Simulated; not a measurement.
# AlNi under changes of volume

One of the cells (11.736 Å³/atom); the others are scaled copies at fixed shape and fractional positions:

```
Ni Al
1.0
     1.93869   -1.95319    0.00000
     1.93869    1.95319    0.00000
     0.00000    0.00000    3.09943
Ni Al
1 1
Direct
  0.50000 0.50000 0.50000
  0.00000 0.00000 0.00000
```

The cell comes from a database or a generator and needn't be the stable form of this composition.

* Program: an electronic-structure code
* Functional: r2SCAN
* Potentials or basis: all-electron LAPW, scalar-relativistic
* Cutoff: 259 eV (chosen from the basis error)
* Basis error allowed: 0.001 eV/atom
* k mesh: 10 × 10 × 9
* Occupations: fermi-dirac, width 0.05 eV
* Spin: collinear spin, ferromagnetic start
* Starting moments: [1.0, 0.0] μB

```csv
volume (Å³/atom),energy over the lowest point (meV/atom),pressure (GPa)
11.032,29.79,13.4
11.267,13.62,8.7
11.502,3.91,4.6
11.736,0.00,0.8
11.971,?,?
12.206,7.36,-5.6
12.441,17.61,-8.3
```

Problem. What does the run at 11.971 Å³/atom give?

Solution. Energy over the lowest point 1.33 meV/atom; pressure -2.6 GPa.

Worked out: A Birch-Murnaghan fit of order 3 (a polynomial in V^(-2/3)) to the other rows has its minimum at 11.79 Å³/atom with B0 = V·E''(V) = 174 GPa and B' = 4.3 at fixed shape and positions, which overstates the stiffness. It gives 1.33 meV/atom at 11.971 Å³/atom, against the run's 1.33, and -dE/dV = -2.6 GPa, against -2.6.

Energies are extrapolated to zero smearing.

Caveats: the starting moments weren't kept.

Time and hardware: 7 timed runs behind this (r2SCAN single point; inputs of 2 atoms) took 60 to 64 s of wall time each (median 63 s), on 2 threads of Intel Xeon Platinum 8175M (Skylake/Cascade Lake). Launch command: `dft run input.yaml --threads 2 --pin off --max-ram 6144MiB --backend cpu --events-out ev --progress --plain --runs-dir out`. The hosts were shared, so the times are rough. The program was a development build.
